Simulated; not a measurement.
Crystal: ZnSe (Stilleite).

```xyz
2
Lattice="0.0000 2.8338 2.8338 2.8338 0.0000 2.8338 2.8338 2.8338 0.0000" Properties=species:S:1:pos:R:3 pbc="T T T"
Se    4.2507    4.2507    4.2507
Zn    0.0000    0.0000    0.0000
```

Base run:

| Property | Result |
| --- | --- |
| Program | unnamed code |
| Functional | r2SCAN |
| Potentials or basis | all-electron LAPW, scalar-relativistic |
| Cutoff | 311 eV |
| Density cutoff | 1243 eV |
| Basis error allowed | 0.001 eV/atom |
| k mesh | 8 × 8 × 8 |
| Occupations | fermi-dirac, width 0.05 eV |
| Spin | no spin polarisation |

Its results: band gap on the k mesh 1.87 eV, direct; pressure 0.0 GPa.

Task: After a change of settings the same cell gave: band gap on the k mesh 1.23 eV, direct; pressure 5.5 GPa. Which change was it?
A. functional from r2SCAN to BLYP
B. functional from r2SCAN to LDA; occupations from fermi-dirac, width 0.05 eV to gaussian, width 0.1 eV
C. functional from r2SCAN to revPBE

Result: A.

r2SCAN gives the wider gap, since meta-GGAs in the generalised Kohn-Sham scheme recover part of the derivative discontinuity.

Not every run made on this cell is shown here.

Wall times with 2 atoms in the input: BLYP band structure, 16 s; LDA single point, 17 s; revPBE band structure, 19 s; r2SCAN band structure, 43 s. They ran on one thread of various Arm Neoverse and Intel Xeon processors. This isn't a like-for-like benchmark. The hosts were shared, so the times are rough. The program was a development build.
